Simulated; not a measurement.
# A run on Ni3Ge that went wrong

Someone meant to compute Ni3Ge with PBE, plane waves and PAW and wrote this input.

```yaml
crystal:
  lattice:
    - [3.5303341067, 0.0, 0.0]
    - [0.0, 3.5303341067, 0.0]
    - [0.0, 0.0, 3.5303341067]
  atoms:
    - { symbol: Ni, position: [0.5, 0.0, 0.5] }
    - { symbol: Ni, position: [0.0, 0.5, 0.5] }
    - { symbol: Ni, position: [0.5, 0.5, 0.0] }
    - { symbol: Ge, position: [0.0, 0.0, 0.0] }
basis:
  ecutwfc: 420
kpoints:
  mp_grid: { grid: [12, 12, 12] }
hamiltonian:
  xc: pbe
scf:
  occupations: { method: gaussian, width: 0.1 }
  n_extra_bands: 0
output:
  forces: true
  stress: true
  eigenvalues: true
```

Command:

```bash
dft run input.yaml --threads 1 --pin off --max-ram 2560MiB --backend cpu --events-out ev --progress --plain --runs-dir out
```

From the log:

```text
Error: inconsistent input (scf.n_extra_bands, scf.occupations.method): n_bands = 34 leaves no empty band above the 34 bands per channel that the deck's 68 electrons occupy, and the occupations search for the Fermi level (a smearing at a finite width, or tetrahedra): a level found among occupied bands alone can fill a metal as an insulator …
```

**Question.** What is wrong, and how is it cured?

**Answer.** The fault is no empty bands beside a smearing. A smearing spreads electrons over states above the Fermi level, and these must be among the bands solved. The cure is more bands.

The change to the input:

```diff
 scf:
-  n_extra_bands: 0
```

With the mended input the run converges and gives a pressure of 8.44 GPa, no gap.

Time of the mended run: 8.7 s on 1 thread of Intel(R) Xeon(R) Platinum 8259CL CPU @ 2.50GHz (Skylake/Cascade Lake) (shared host), peak memory 0.46 GiB.